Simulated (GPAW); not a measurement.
Runs of GPAW 26.7.0 on AlP. It takes space group F-43m (No. 216, cubic). The conventional cell has a = 5.451 Å, b = 5.451 Å, c = 5.451 Å, α = 90.00°, β = 90.00°, γ = 90.00°. Around P (site symmetry -43m) lie 4 Al at 2.36 Å. Al (site symmetry -43m) is surrounded by 4 P at 2.36 Å. 

| task | level | k mesh | smearing | maxiter | exx fraction | convergence | response ecut | response k mesh | mesh quality | gap on the mesh (eV) |
| --- | --- | --- | --- | --- | --- | --- | --- | --- | --- | --- |
| hybrid scf | r2SCAN0+D3(BJ) | 4 × 4 × 4 | fermi-dirac 0.001 eV | 40 | 0.25 | - | - | - | coarse | (a) |
| single point | PBE | 7 × 7 × 7 | fermi-dirac 0.05 eV | 120 | - | default | - | - | not flagged | 1.70 |
| dielectric tensor | PBE | 7 × 7 × 7 | fermi-dirac 0.001 eV | 150 | - | - | 80 eV | 21 × 21 × 21 | not flagged | 1.70 |
| one-shot levels on a semilocal density | r2SCAN | 6 × 6 × 6 | fermi-dirac 0.001 eV | 150 | - | - | - | - | not flagged | 1.91 |

Alike in all rows: potentials or basis GPAW PAW data sets (gpaw-data 1.2.1), pw; no spin polarisation; cell as given; cutoff (eV) 450.

Q: Fill in the values left out.

A: (a) 3.16.

Caveats: some runs use coarse meshes; an odd mesh through Γ misses points on the zone boundary, where band edges often lie (some runs); exact exchange converges slowly with the k mesh, and this mesh is small (some runs); the scaled meta-GGA exchange is a class typed in the script (some runs); the long-wavelength limit can be off by a per cent or two (some runs); energy and the plain gap are those of the semilocal run (some runs).

Time and hardware: 4 timed runs behind this (inputs of 2 atoms) took 7.7 s to 11 min of wall time each, on one thread of Intel Xeon Platinum 8259CL (Skylake/Cascade Lake). Of these: PBE single point, 7.7 s. The hosts were shared with other jobs.
